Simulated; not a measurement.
The system is EuGe3Ir.

```xyz
5
Lattice="-2.2362 2.2362 5.0674 2.2362 -2.2362 5.0674 2.2362 2.2362 -5.0674" Properties=species:S:1:pos:R:3 pbc="T T T"
Ir    0.0000    0.0000    3.5240
Eu    0.0000    0.0000    0.0036
Ge    0.0000    0.0000    5.9226
Ge    0.0000    2.2362    2.4838
Ge    2.2362    0.0000    2.4838
```

The cell is a database's computed one.

```yaml
Program: an electronic-structure code
Task: relaxation of cell and atoms
Functional: BLYP
Dispersion: D3(BJ)
Potentials_or_basis: built-in PAW
Cutoff: "420 eV (not typed: the program's choice for these potentials)"
k_mesh: 8 × 8 × 8
Occupations: fermi-dirac, width 0.05 eV
Spin: collinear spin, ferromagnetic start
Starting_moments: "[0.6, 7.0, 0.0, 0.0, 0.0] μB"
```

At the start: volume 20.27 Å³/atom.

Task: Where does the relaxation end?

Result: It ends after 5 steps and the volume is 19.68 Å³/atom (-2.9 %); space group I4mm (No. 107, to 0.05 Å); moment 6.74 μB per cell.

Step by step:
```tsv
step	energy change (eV)	largest force (eV/Å)	volume (Å³)
1	0.0000	0.2475	101.36
2	-0.0309	0.0919	97.39
3	-0.0347	0.0136	98.43
4	-0.0348	0.0015	98.39
5	-0.0335	0.0014	98.39
```

Final structure:
```
Ir Eu Ge
1.0
    -2.21252    2.21252    5.02481
     2.21252   -2.21252    5.02481
     2.21252    2.21252   -5.02481
Ir Eu Ge
1 1 3
Direct
  0.34994 0.34994 0.00000
  0.00064 0.00064 0.00000
  0.58731 0.58731 0.00000
  0.74235 0.24235 0.50000
  0.24235 0.74235 0.50000
```

Caveat: the plane-wave basis is chosen anew once the cell has moved, so the energies of steps on either side of that aren't comparable; without U or exact exchange the f levels are misplaced, which can close gaps and shift moments and volumes; the PAW data sets come from PBE, with cores solved anew for the run's functional, which leaves a small shift of forces and pressure.

Timing: the BLYP+D3(BJ) cell relaxation behind this (5 atoms in its input) needed 2 min of wall time on 2 threads of Intel Xeon Platinum 8488C (Sapphire Rapids), with a peak memory of 0.8 GiB. The command was `dft run input.yaml --threads 2 --pin off --max-ram 5632MiB --backend cpu --events-out ev --progress --plain --runs-dir out`. The host was shared, so the time is rough. The program was a development build.
